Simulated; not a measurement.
# TiSi: the effect of functional

TiSi:

```
Ti Si
1.0
     3.72140    0.00000    0.00000
     0.00000    1.76982    2.09581
     0.00000   -1.76982    2.09581
Ti Si
1 1
Cartesian
  0.0000 0.0000 0.1879
  1.8607 0.0000 2.3333
```

The cell comes from a database or a generator and needn't be the stable form of this composition.

The cell isn't the ideal one: volume scaled by 0.94.

Alike in all runs:

```yaml
Program: an electronic-structure code
Task: single point
Potentials_or_basis: built-in PAW
k_mesh: 7 × 10 × 10
Occupations: fermi-dirac, width 0.05 eV
Spin: no spin polarisation
```

| functional | cutoff | pressure (GPa) | largest force (eV/Å) |
| --- | --- | --- | --- |
| LDA | 420 eV (not typed: the program's choice for these potentials) | ? | ? |
| PBEsol | 420 eV (not typed: the program's choice for these potentials) | 4.6 | 0.06 |
| r2SCAN | 500 eV (not typed: the program's choice for these potentials) | 7.5 | 0.07 |

What does the run with functional LDA give?

Pressure 0.6 GPa; largest force 0.05 eV/Å.

Caveats: the PAW data sets come from PBE, with cores solved anew for the run's functional, which leaves a small shift of forces and pressure.

Wall times with 2 atoms in the input: PBEsol single point, 5.3 s; LDA single point, 7.9 s; r2SCAN single point, 12 s. They ran on 2 threads of Intel Xeon at 2.5 GHz (Skylake/Cascade Lake). Each time covers all that its run computed. The hosts were shared, and the program was a development build.
